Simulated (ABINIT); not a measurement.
Crystal: InP.

```xyz
4
Lattice="4.1681 0.0000 0.0000 -2.0841 3.6097 0.0000 0.0000 0.0000 6.8400" Properties=species:S:1:pos:R:3 pbc="T T T"
In    0.0000    2.4065    0.0013
In    2.0841    1.2032    3.4213
P     0.0000    2.4065    2.5637
P     2.0841    1.2032    5.9837
```

Measurements of this composition are mostly on another form, of space group No. 216.

Program: ABINIT 10.8.3 (patched build). Alike in all runs: potentials or basis JTH PAW PBE v2.0; no spin polarisation; cell as given; cutoff (eV) 544; smearing fermi-dirac 0.05 eV. Hardware: 1 thread of Arm Neoverse V1 (shared host).

Problem. Order these runs on this cell by their wall time, lowest first.
A. task single point; level PBEsol; k mesh 6 × 6 × 3
B. task band structure; level revPBE; k mesh 7 × 7 × 4
C. task single point; level PBEsol; k mesh 9 × 9 × 5

Solution. A (42 s), C (92 s), B (200 s).
